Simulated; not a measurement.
Input of a run:

The input input.yaml:

```yaml
crystal:
  lattice:
    - [0.0, 2.7255, 2.7255]
    - [2.7255, 0.0, 2.7255]
    - [2.7255, 2.7255, 0.0]
  atoms:
    - { symbol: P, position: [0.75, 0.75, 0.75] }
    - { symbol: Al, position: [0.0, 0.0, 0.0] }
hamiltonian:
  xc: lda
  pseudopotentials: { kind: paw }
kpoints:
  mp_grid: { grid: [8, 8, 8] }
scf:
  occupations: { method: methfessel_paxton, width: 0.005 }
  mixing: { preconditioner: ldos }
  algorithm: direct_min
output:
  forces: true
  stress: true
  eigenvalues: true
  write_density: true
  write_potential: true
  elf: true
  volumetric_format: npy
```

Potentials or basis: built-in PAW.

Run with:

```sh
$ dft run input.yaml --threads 1 --pin off --max-ram 2560MiB --backend cpu --events-out ev --progress --plain --runs-dir out
```

Question: Predict the band gap on the k mesh.

Answer: 1.44 eV, indirect (least direct gap 3.15 eV).

Question: Estimate the pressure.

Answer: -0.8 GPa.

Caveat: the PAW data sets come from PBE, with cores solved anew for the run's functional, which leaves a small shift of forces and pressure. LDA gaps usually lie below the measured ones, often by a third to a half.

Time and hardware: the LDA single point behind this (2 atoms in its input) took 2.4 s of wall time on one thread of Arm Neoverse V1, with a peak memory of 0.27 GiB. The host was shared, so the time is rough. The program was a development build.
